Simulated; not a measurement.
# Compressing ZnCdSe₂

The calculation used DFT PBEsol, scalar-relativistic, plane waves, PAW. Run with 420 eV cutoff, 12×12×6 k-mesh, Gaussian smearing of 0.02 eV, no spin polarisation.

Reference structure (relaxed):

```yaml
crystal:
  lattice:
    - [4.12486, 0.00000, 0.00000]
    - [-2.06243, 3.57223, 0.00000]
    - [0.00000, 0.00000, 6.82999]
  atoms:
    - { symbol: Zn, position: [0.00000, 0.00000, 0.00118] }
    - { symbol: Cd, position: [0.66667, 0.33333, 0.49345] }
    - { symbol: Se, position: [0.66667, 0.33333, 0.10926] }
    - { symbol: Se, position: [0.00000, 0.00000, 0.64412] }
```

Cell and atoms are relaxed at each pressure within the symmetry of the start, at zero temperature, so transitions that lower the symmetry aren't seen. The k-mesh given is that at zero pressure and may differ at others. a, b and c are the lengths of the cell vectors above. Gaps are Kohn–Sham gaps over the whole zone.

| P (GPa) | V (Å³/atom) | V/V0 | a (Å) | b (Å) | c (Å) |
| --- | --- | --- | --- | --- | --- |
| -1 | 25.62 | 1.018 | 4.152 | 4.152 | 6.866 |
| 0 | 25.16 | 1.000 | 4.125 | 4.125 | 6.830 |
| 1 | 24.72 | 0.982 | 4.098 | 4.098 | 6.800 |
| 4 | 23.64 | 0.940 | 4.030 | 4.030 | 6.723 |
| 12 | 21.59 | 0.858 | 3.888 | 3.888 | 6.596 |

Problem. What bulk modulus and pressure derivative fit these points?

Solution. A third-order Birch–Murnaghan fit gives B0 = 56 GPa and B0' = 4.4.

Problem. Which cell vector or vectors give way most up to 12 GPa?

Solution. a and b: the changes are a -5.7 %, b -5.7 %, c -3.4 %.

Problem. What does pressure do to the gap?

Solution. The gaps are 0.62 eV at -1 GPa, 0.66 eV at 0 GPa, 0.69 eV at 1 GPa, 0.79 eV at 4 GPa, 0.96 eV at 12 GPa.

Cost: 5 runs of about 26 core-minutes in all, on Arm Neoverse N1 (shared hosts).